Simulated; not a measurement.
# HgTe with iodine replacing Te: a ladder of calculations

Cell of run 1: a supercell of HgTe (space group P3_221) built from a Materials Project structure (computed, not necessarily an observed phase), with all atoms left at the host's positions.

```cif
data_Hg12Te11I
_symmetry_space_group_name_H-M 'C2'
_symmetry_Int_Tables_number 5
_cell_length_a 16.1528
_cell_length_b 9.3259
_cell_length_c 10.4080
_cell_angle_alpha 90.000
_cell_angle_beta 90.000
_cell_angle_gamma 90.000
loop_
_atom_site_label
_atom_site_type_symbol
_atom_site_symmetry_multiplicity
_atom_site_Wyckoff_symbol
_atom_site_fract_x
_atom_site_fract_y
_atom_site_fract_z
Hg1 Hg 2 a 0.0000 0.3442 0.0000
Hg2 Hg 4 c 0.7500 0.5942 0.0000
Hg4 Hg 2 a 0.0000 0.8442 0.0000
Hg5 Hg 4 c 0.0779 0.0779 0.6667
Hg6 Hg 4 c 0.8279 0.3279 0.6667
Hg7 Hg 4 c 0.3279 0.3279 0.6667
Hg8 Hg 4 c 0.0779 0.5779 0.6667
I I 2 b 0.0000 0.2569 0.5000
Te14 Te 4 c 0.7500 0.5069 0.5000
Te16 Te 2 b 0.0000 0.7569 0.5000
Te17 Te 4 c 0.1216 0.1216 0.1667
Te18 Te 4 c 0.8716 0.3716 0.1667
Te19 Te 4 c 0.3716 0.3716 0.1667
Te20 Te 4 c 0.1216 0.6216 0.1667
```

One atom of each set is listed; the run and its k-mesh use a cell of 24 atoms with edges of 9.33, 9.33, 10.41 Å.

Relaxed positions (PBE, cell held):

Hg1 (0.0000, 0.3023, 0.0000)
Hg2 (0.7453, 0.5926, 0.9942)
Hg4 (0.0000, 0.8472, 0.0000)
Hg5 (0.1188, 0.1057, 0.6833)
Hg6 (0.8245, 0.3416, 0.6841)
Hg7 (0.3358, 0.3265, 0.6592)
Hg8 (0.0734, 0.5820, 0.6707)
I (0.0000, 0.2344, 0.5000)
Te14 (0.7505, 0.5106, 0.4993)
Te16 (0.0000, 0.7633, 0.5000)
Te17 (0.1189, 0.1184, 0.1676)
Te18 (0.8708, 0.3708, 0.1681)
Te19 (0.3697, 0.3604, 0.1639)
Te20 (0.1208, 0.6177, 0.1660)

All runs are DFT with the program (plane waves and PAW, scalar-relativistic unless spin–orbit coupling is named, Γ-centred meshes, Fermi–Dirac smearing where given) in this cell, at cell charge +1.

Run 1: PBE, atoms at the host's positions; 420 eV, 3×3×2 k-points, smearing 0.01 eV.
Run 2: PBE, atoms relaxed; 420 eV, 3×3×2 k-points, smearing 0.01 eV.
Run 3: r2SCAN, at the relaxed atoms; 500 eV, 3×3×2 k-points, smearing 0.01 eV.

Problem. What does each run give, and what moves the gradients most?

Solution. 

```json
{"run": "1", "Hg5 V_zz (η)": "-31.4 (0.16)", "I V_zz (η)": "-39.1 (0.58)", "Te18 V_zz (η)": "-34.7 (0.61)", "Te19 V_zz (η)": "-44.3 (0.70)"}
{"run": "2", "Hg5 V_zz (η)": "18.83 (0.74)", "I V_zz (η)": "34.4 (0.39)", "Te18 V_zz (η)": "-21.7 (0.83)", "Te19 V_zz (η)": "-32.7 (0.75)"}
{"run": "3", "Hg5 V_zz (η)": "21.3 (0.75)", "I V_zz (η)": "33.0 (0.43)", "Te18 V_zz (η)": "-22.3 (0.82)", "Te19 V_zz (η)": "-33.9 (0.73)"}
```

V_zz in 10²¹ V/m²; 4 of the 14 sets of like atoms are followed. Against run 1, the gradient tensors on these sites move by at most 31.11 in run 2 (Te19), 30.65 in run 3 (Te19). Taken one at a time, the positions of the atoms (as given or relaxed) move the tensors on these sites by up to 31.11 (largest principal value of the change, on Te19), the functional (r2SCAN with its higher cutoff) by 2.50 (Hg5). On some sites the largest principal value moves to another axis from run to run, and the sign of V_zz can flip with it.

The defect repeats with the cell of 24 atoms, so it feels its images: sites between two images don't show the values beside a lone defect, and zeros or small values of η there can come from the images' arrangement. Hg and Te carry a gradient in the pure host already, so the values there aren't the defect's effect alone. A uniform background compensates the cell's charge. Leaving out spin–orbit coupling shifts gradients on Hg by a few per cent in wide-gap crystals, and can shift them far more where the calculated gap is small or absent, as here. The relaxation keeps the site symmetry 2 of the start, so the impurity can move only along its axis; a start off the site could end lower. With these PAW files V_zz is typically within 2 to 3 % of all-electron values, but misses above 10 % occur on I. In run 1 the atoms aren't at the calculated equilibrium (largest force 0.83 eV/Å).

Cost: 3 timed runs behind this (inputs of 24 atoms) took 96 s to 6.8 min of wall time each, on 4 threads of Arm Neoverse V1. Launch command: `dft run input.yaml --threads 4 --pin off --max-ram 8192MiB --backend cpu --events-out ev --progress --plain --runs-dir out`. The machines were shared, so the times are rough. The program was a development build.
